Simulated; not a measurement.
One input, then a changed one: NaHF2

First run: DFT, PBE, all-electron LAPW, scalar-relativistic.

Command: `dft run input.yaml --threads 1 --pin off --max-ram 3072MiB --backend cpu --events-out ev --progress --plain --runs-dir out` It took 72 s on 1 thread of Arm Neoverse V1, with other jobs on the host, peak memory 0.5 GiB.

```yaml
crystal:
  lattice:
    - [1.737, 1.0028574176, 4.5833333333]
    - [-1.737, 1.0028574176, 4.5833333333]
    - [0.0, -2.0057148352, 4.5833333333]
  atoms:
    - { symbol: Na, position: [0.0, 0.0, 0.0] }
    - { symbol: H, position: [0.50206, 0.50206, 0.50206] }
    - { symbol: F, position: [0.41554, 0.41554, 0.41554] }
    - { symbol: F, position: [0.5824, 0.5824, 0.5824] }
kpoints:
  mp_grid: { grid: [7, 7, 7] }
scf:
  occupations: { method: fermi_dirac, width: 0.03 }
hamiltonian:
  xc: pbe
  pseudopotentials: { kind: all_electron, lapw: { basis_error: 0.001 } }
output:
  forces: true
  stress: true
  eigenvalues: true
  populations: true
```

The cell is entry 1541847 of the Crystallography Open Database, unrelaxed.

This run: one bond, the shortest of the undistorted cell, set to 1.190 Å.

It converges in 8 SCF iterations at a pressure of 1.44 GPa, largest force 0.325 eV/Å.

The input is then changed:

```diff
 kpoints:
-  mp_grid: { grid: [7, 7, 7] }
+  mp_grid: { grid: [7, 7, 7], shift: [0.5, 0.5, 0.5] }
 scf:
-  occupations: { method: fermi_dirac, width: 0.03 }
+  occupations: { method: methfessel_paxton, width: 0.05 }
 hamiltonian:
```

**Question.** Predict the outcome of the changed run.

**Answer.** It converges in 8 SCF iterations at a pressure of 1.44 GPa, largest force 0.325 eV/Å, free energy 0.0 meV/atom against the first run's. Results part of its log:
```
SCF 1 converged in 8 iterations: F = -9876.963988 eV  dr2 = 3.99e-9
SCF converged after 8 iterations
Stability not checked: this state was not tested for a lower state beside it, because cold or Methfessel-Paxton smearing, or corrected tetrahedra, fill the levels in a way that the test cannot read (fill_not_monotonic; see scf.lower_state_search)
Free energy (F): -9876.963988 eV
Harris-Foulkes:  -9876.963988 eV  (|F-HF|=1.08e-8)
Internal energy: -9876.963988 eV  (E = F + TS)
E sigma→0 (E₀):  -9876.963988 eV
Fermi energy:    1.708307 eV
Step filling:    the computed levels leave a gap of 6.9467 eV = 138.9 smearing widths at the electron count; against every level under it full and every level over it empty, smearing changes F+E_penalty+E_count by +0.00e0 meV and its σ→0 estimate by +0.00e0 meV
--- Per-component energies (eV) ---
  E_band       = -5003.413804
  E_kinetic    = 9875.899507
  E_xc         = -969.111401
  E_electrostatic = -18783.752094  (all electrons and nuclei)
  E_smearing   = -0.000000  (= −TS)
  E_closure    = 0.000000  (closes the sum)
  E_atoms      = -9859.622710  (free atoms, spherical and without spin; not in F)
  Σ components = -9876.963988   (vs F -9876.963988, Δ=0.00e0)
  Basis errors (estimates in eV, not in F): energy 6.0e-4 per atom: plane waves 5.6e-4 (3.5e-4 summed), levels above the bands 0.0e0, relativity 2.2e-7, radial functions 3.4e-5, core shells 0.0e0; eigenvalues (radial functions only) 1.4e-4; not estimated: angular momenta, meshes, grids; target (lapw.basis_error) 1.0e-3; muffin-tin radii H 0.383 Å, F 0.722 Å, Na 0.750 Å
--- Forces (eV/Å), atoms counted from 1 ---
  atom   1  Na     0.00000000     0.00000000     0.07079317
  atom   2  H     -0.00000000    -0.00000000    -0.32483700
  atom   3  F      0.00000000     0.00000000     0.19456908
  atom   4  F      0.00000000     0.00000000     0.05948480
  max |Σ_I F_I| component: 1.00e-5 eV/Å
--- Stress (GPa, compression-positive) ---
        1.435330       0.000000       0.000000
        0.000000       1.435330       0.000000
        0.000000       0.000000       1.440261
  P = ⅓ Tr σ = 1.4370 GPa (14.370 kbar)
--- Band table (eV; the first three rows and the last of 44) ---
  k-point 0: bands = ["-1025.1175", "-653.0117", "-652.5259", "-48.3495", "-22.3622", "-21.1697", "-20.2427", "-20.2427", "-20.0308", "-6.7310", "-2.4550", "-2.4550", "-2.0098", "-1.9234", "-1.9234", "5.1817", "11.0987", "13.1339", "15.4831"]
  k-point 1: bands = ["-1025.1175", "-653.0117", "-652.5259", "-48.3486", "-22.3620", "-21.1378", "-20.2460", "-20.2270", "-20.0726", "-6.6430", "-2.6882", "-2.4826", "-2.1043", "-1.9611", "-1.9438", "5.7825", "10.9990", "13.6357", "14.9061"]
  k-point 2: bands = ["-1025.1175", "-653.0117", "-652.5259", "-48.3468", "-22.3641", "-21.0633", "-20.2534", "-20.2080", "-20.1455", "-6.4967", "-3.1285", "-2.5426", "-2.1975", "-2.0941", "-1.9900", "7.1509", "11.2771", "12.9660", "14.1155"]
  k-point 43: bands = ["-1025.1175", "-653.0117", "-652.5259", "-48.3494", "-22.3437", "-21.0988", "-20.2427", "-20.2427", "-20.1613", "-6.1788", "-2.8797", "-2.5953", "-2.5953", "-1.7651", "-1.7651", "6.8835", "8.0510", "14.3424", "17.4420"]
--- Löwdin populations: 4 sites ---
  site symbol       q [e]
     0     Na     10.1967
     1      H      0.5650
     2      F      9.5958
     3      F      9.5591
  spilling = 0.002782 (of n_electrons = 30.000000)
```
